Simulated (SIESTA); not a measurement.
**TiC in SIESTA: the effect of Hubbard term**

Crystal: TiC.

```
Ti C
1.0
     0.00000    2.16572    2.16572
     2.16572    0.00000    2.16572
     2.16572    2.16572    0.00000
Ti C
1 1
Direct
  0.00000 0.00000 0.00000
  0.50000 0.50000 0.50000
```

The cell is a database's computed one.

Alike in all runs:

```yaml
Program: SIESTA 5.4.2
Task: density of states
Functional: PBE
Potentials_or_basis: PseudoDojo 0.4 standard (PBE files)
Basis: DZP (energy shift 0.003 Ry; two zetas on semicore shells)
Grid_cutoff: 800 Ry
Energy_shift: 0.003 Ry
k_mesh: 11 × 11 × 11
Occupations: fermi-dirac, width 0.05 eV
Spin: no spin polarisation
Hubbard_projector_method: 1
U_from_the_first_cycle: yes
broadening_eV: 0.1 eV
window_from_eV: -10 eV
window_to_eV: 5 eV
energy_points: 201
```

**Question.** One run gave: pressure 28.7 GPa. Which Hubbard term did it use?
A. Ti d U = 4 eV
B. Ti d U = 2 eV
C. none
D. Ti d U = 6 eV
E. Ti d U = 8 eV

**Answer.** E.

| Hubbard term | pressure (GPa) |
| --- | --- |
| none | 1.4 |
| Ti d U = 2 eV | 7.6 |
| Ti d U = 4 eV | 14.2 |
| Ti d U = 6 eV | 21.3 |
| Ti d U = 8 eV | 28.7 |

Caveats: the basis of atomic orbitals isn't converged, which shifts pressures, moduli and gaps; U without spin polarisation on a metal has little footing (some runs); the U is typed as a test and isn't derived for this compound (some runs); the pressure on the cell as given is tens of GPa (some runs).

Cost: 5 timed runs behind this (inputs of 2 atoms) needed 1.7 to 12 min of wall time each (median 7.5 min), on one thread of Arm Neoverse V1. Launch command of the longest: `siesta TiC.fdf > TiC.out 2>&1`. The hosts were shared with other jobs, which can slow a run.
